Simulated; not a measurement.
# NbGeSb: the cost of one run

Computed with an electronic-structure code (DFT PBE, scalar-relativistic, plane waves, PAW, unless a step's input says otherwise).

## Step 1: Starting point

Symmetry: P4/nmm, No. 129, tetragonal system. Conventional cell: a = 3.735 Å, b = 3.735 Å, c = 8.258 Å, α = 90.00°, β = 90.00°, γ = 90.00°. Around Nb (site symmetry 4mm) lie 4 Ge at 2.75 Å and 5 Sb at 2.89 to 3.04 Å. Around Ge (site symmetry -4m2) lie 4 Ge at 2.64 Å and 4 Nb at 2.75 Å. Sb (site symmetry 4mm) is surrounded by 5 Nb at 2.89 to 3.04 Å and 4 Sb at 3.24 Å.

As a file:

```cif
data_structure
_symmetry_space_group_name_H-M 'P 1'
_symmetry_Int_Tables_number 1
_cell_length_a 3.7353
_cell_length_b 3.7353
_cell_length_c 8.2580
_cell_angle_alpha 90.000
_cell_angle_beta 90.000
_cell_angle_gamma 90.000
_cell_volume 115.22
loop_
_atom_site_label
_atom_site_type_symbol
_atom_site_fract_x
_atom_site_fract_y
_atom_site_fract_z
_atom_site_occupancy
Nb1 Nb 0.00000 0.50000 0.75486 1
Nb2 Nb 0.50000 0.00000 0.24514 1
Ge1 Ge 0.00000 0.00000 0.00000 1
Ge2 Ge 0.50000 0.50000 0.00000 1
Sb1 Sb 0.00000 0.50000 0.38642 1
Sb2 Sb 0.50000 0.00000 0.61358 1
```

The structure comes from the Materials Project (structure only).

## Step 2: A change within the space group

Against the listed cell: strain xx, yy, zz, yz, xz, xy = +3.1, +3.1, +4.6, +0.0, +0.0, +0.0 %; atoms moved by 0.10 Å root mean square, at most 0.17 Å.

Contents of input.yaml:

```yaml
crystal:
  lattice:
    - [3.8524506727, 0.0, 0.0]
    - [0.0, 3.8524506727, 0.0]
    - [0.0, 0.0, 8.6408457979]
  atoms:
    - { symbol: Nb, position: [0.0, 0.5, 0.756601275] }
    - { symbol: Nb, position: [0.5, 0.0, 0.243398725] }
    - { symbol: Ge, position: [0.0, 0.0, 0.0] }
    - { symbol: Ge, position: [0.5, 0.5, 0.0] }
    - { symbol: Sb, position: [0.0, 0.5, 0.3655196228] }
    - { symbol: Sb, position: [0.5, 0.0, 0.6344803772] }
basis:
  ecutwfc: 420
kpoints:
  mp_grid: { grid: [10, 10, 6] }
hamiltonian:
  xc: pbe
scf:
  occupations: { method: gaussian, width: 0.1 }
output:
  forces: true
  stress: true
  eigenvalues: true
```

Launch:

```bash
$ dft run input.yaml --threads 1 --pin off --max-ram 1331MiB --backend cpu --events-out ev --progress --plain --runs-dir out
```

**Question.** How long does this run take on 1 thread of an Arm CPU, shared host, and how much memory does it need?

About 36 s, with a peak of 0.64 GiB.
